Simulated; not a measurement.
AgAu under changes of volume

One of the cells (17.408 Å³/atom); the others are scaled copies at fixed shape and fractional positions:

```xyz
2
Lattice="1.4576 0.8415 4.7306 -1.4576 0.8415 4.7306 0.0000 -1.6831 4.7306" Properties=species:S:1:pos:R:3 pbc="T T T"
Au    0.0000    0.0000    7.0960
Ag    0.0000    0.0000    0.0000
```

The cell comes from a database or a generator and needn't be the stable form of this composition.

* Program: an electronic-structure code
* Functional: LDA
* Potentials or basis: built-in PAW
* Cutoff: 420 eV (not typed: the program's choice for these potentials)
* k mesh: 11 × 11 × 11
* Occupations: fermi-dirac, width 0.05 eV
* Spin: no spin polarisation

| volume (Å³/atom) | energy over the lowest point (meV/atom) | pressure (GPa) |
| --- | --- | --- |
| 16.364 | 0.00 | -0.9 |
| 16.712 | 5.59 | -4.1 |
| 17.060 | 17.63 | -6.9 |
| 17.408 | ? | ? |
| 17.756 | 57.66 | -11.3 |
| 18.104 | 84.20 | -13.1 |
| 18.453 | 114.30 | -14.6 |

What does the run at 17.408 Å³/atom give?

Energy over the lowest point 35.25 meV/atom; pressure -9.3 GPa.

Worked out: A Birch-Murnaghan fit of order 3 (a polynomial in V^(-2/3)) to the other rows has its minimum at 16.27 Å³/atom, just outside them, with B0 = V·E''(V) = 168 GPa and B' = 5.9 at fixed shape and positions, which overstates the stiffness. It gives 35.26 meV/atom at 17.408 Å³/atom, against the run's 35.25, and -dE/dV = -9.3 GPa, against -9.3.

Energies are extrapolated to zero smearing.

Caveats: the PAW data sets come from PBE, with cores solved anew for the run's functional, which leaves a small shift of forces and pressure.

Timing: 7 timed runs behind this (LDA single point; inputs of 2 atoms) needed 4.3 to 6.8 s of wall time each (median 4.6 s), on one thread of Intel Xeon at 2.3 GHz. Launch command: `dft run input.yaml --threads 1 --pin off --max-ram 3584MiB --backend cpu --events-out ev --progress --plain --runs-dir out`. The hosts were shared, so the times are rough. The program was a development build.
